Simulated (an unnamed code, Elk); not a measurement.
# Bands of TiGa3

```
CELL_PARAMETERS angstrom
-1.89450 1.89450 4.36700
1.89450 -1.89450 4.36700
1.89450 1.89450 -4.36700
ATOMIC_POSITIONS crystal
Ti 0.00000 0.00000 0.00000
Ga 0.50000 0.50000 0.00000
Ga 0.75000 0.25000 0.50000
Ga 0.25000 0.75000 0.50000
```

Atom numbers follow the list: Ti1, Ga2, Ga3, Ga4.

The cell is COD entry 1522707, as deposited and not checked against the literature; nothing was relaxed.

Spin polarisation is left out, and whether a magnetic state lies lower isn't shown here.

These are results of DFT, PBE, all-electron APW+lo, Dirac cores, scalar-relativistic bands in Elk 11.2.3 with local patches, not measurements.

Sampling and basis: a Γ-centred 12×12×12 k mesh, Fermi–Dirac smearing of 0.0816 eV, R·Kmax = 8 on the mean sphere radius, lmax = 10, no spin polarisation; the unnamed code's LAPW agrees with Elk's plain run of this crystal in finding no gap (where the two part, Elk's levels and gaps are left out).

Points in fractions of the reciprocal vectors of this cell: Γ (0, 0, 0), X (0, 0, 0.5), P (0.25, 0.25, 0.25), N (0, 0.5, 0), M (0.5, 0.5, -0.5), S (0.297, 0.703, -0.297), S0 (-0.297, 0.297, 0.297). The path joins them by straight lines in the order Γ–X–P–N–Γ–M–S–S0–Γ; legs that retrace an earlier one aren't tabulated. Energies are in eV from the Fermi level.

**Question.** Is there a gap?

**Answer.** none: with an odd electron count and no spin polarisation the bands can't all be full, a metal in this set-up (spin order or a larger cell could open a gap).

**Question.** List the levels between -5 and 5 eV at the symmetry points.

**Answer.** 
Γ: -3.94, -3.15, -1.28 (×2), -1.18, 0.45, 1.09, 2.09 (×2), 3.08, 3.47 (×2), 3.84
X: -4.10, -3.00, -2.51, -1.06, 1.76, 1.94, 2.50, 2.59, 3.07, 3.42
P: -4.53, -2.05 (×2), -1.67, 1.37, 1.76, 2.33, 2.55 (×2), 3.36
N: -4.02, -3.84, -1.17, -0.31, 0.52, 1.62, 2.63, 2.79, 3.02, 4.33, 4.55, 4.58
M: -2.09, -1.19 (×2), -0.11, 0.90 (×2), 1.11, 3.08, 4.23
S: -1.20, -0.84, -0.67, 0.63, 1.37, 1.57, 2.34, 3.13, 4.62
S0: -1.20, -0.84, -0.67, 0.63, 1.37, 1.57, 2.34, 3.13, 4.62

Wall time with 4 atoms in the input: unnamed code, 3.5 min, on one thread (processor not recorded). The unnamed code was a development build.
